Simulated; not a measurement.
**InTe: pressure against volume**

The task here is to estimate one member of a computed series from the others.

Computed with an electronic-structure code (DFT PBEsol, scalar-relativistic, unless a step's input says otherwise).

**Starting point**

Symmetry: Fm-3m, No. 225, cubic system. The conventional cell has a = 5.770 Å, b = 5.770 Å, c = 5.770 Å, α = 90.00°, β = 90.00°, γ = 90.00°. Around In (site symmetry m-3m) lie 6 Te at 2.88 Å. Te (site symmetry m-3m) is surrounded by 6 In at 2.88 Å.

Coordinates:

```
In Te
1.0
     0.00000    2.88500    2.88500
     2.88500    0.00000    2.88500
     2.88500    2.88500    0.00000
In Te
1 1
Direct
  0.00000 0.00000 0.00000
  0.50000 0.50000 0.50000
```

Atoms are numbered in the order of the input: In1, Te2.

Set-up of the first run:

File input.yaml:

```yaml
crystal:
  lattice:
    - [0.0, 2.8261059236, 2.8261059236]
    - [2.8261059236, 0.0, 2.8261059236]
    - [2.8261059236, 2.8261059236, 0.0]
  atoms:
    - { symbol: In, position: [0.0, 0.0, 0.0] }
    - { symbol: Te, position: [0.5, 0.5, 0.5] }
kpoints:
  mp_grid: { grid: [10, 10, 10] }
  band_path:
    path:
      - [0.0, 0.0, 0.0]
      - [0.5, 0.0, 0.5]
      - [0.625, 0.25, 0.625]
      - [0.375, 0.375, 0.75]
      - [0.0, 0.0, 0.0]
      - [0.5, 0.5, 0.5]
      - [0.5, 0.25, 0.75]
      - [0.5, 0.0, 0.5]
    npoints: 5
scf:
  occupations: { method: fermi_dirac, width: 0.03 }
hamiltonian:
  xc: pbesol
  pseudopotentials: { kind: all_electron, lapw: { basis_error: 0.0005 } }
output:
  forces: true
  stress: true
  eigenvalues: true
```

On the command line:

```sh
$ dft run input.yaml --threads 1 --pin off --max-ram 3072MiB --backend cpu --events-out ev --progress --plain --runs-dir out
```

Steps of the session up to this table: Volume × 0.94, LAPW; Volume × 0.94, PAW; Volume × 0.94, crystal datasets; Volume × 0.98, LAPW; Volume × 0.98, PAW; Volume × 0.98, crystal datasets; Volume × 1.01, LAPW; Volume × 1.01, PAW; Volume × 1.01, crystal datasets; Volume × 1.04, LAPW; Volume × 1.04, PAW; Volume × 1.04, crystal datasets.

One of the session's tables, all rows but one given; the rest of the session is left out.

| method | volume (Å³/atom) | pressure (GPa) |
| --- | --- | --- |
| LAPW | 22.572 | 23.92 |
| LAPW | 23.532 | 18.13 |
| LAPW | 24.253 | 14.45 |
| LAPW | 24.973 | 11.30 |
| PAW | 22.572 | 23.90 |
| PAW | 23.532 | 18.11 |
| PAW | 24.253 | 14.43 |
| PAW | 24.973 | ? |
| crystal datasets | 22.572 | 23.92 |
| crystal datasets | 23.532 | 18.13 |
| crystal datasets | 24.253 | 14.45 |
| crystal datasets | 24.973 | 11.30 |

Estimate the missing values for PAW, 24.973.

The run gave: pressure (GPa): 11.29. In the column «pressure (GPa)» it is the lowest.

To keep in mind: Spin-orbit coupling is left out, though the cell holds Te; in elements this heavy it can shift bands and gaps by tenths of an eV. Warnings in the runs' records: gradients without spin orbit, crystal datasets made.

Run times: 12 timed runs behind this (inputs of 2 atoms) took 2.9 to 11 s of wall time each (median 4.9 s), on one thread of Intel Xeon 6975P-C (Granite Rapids). The hosts were shared, and the program was a development build.
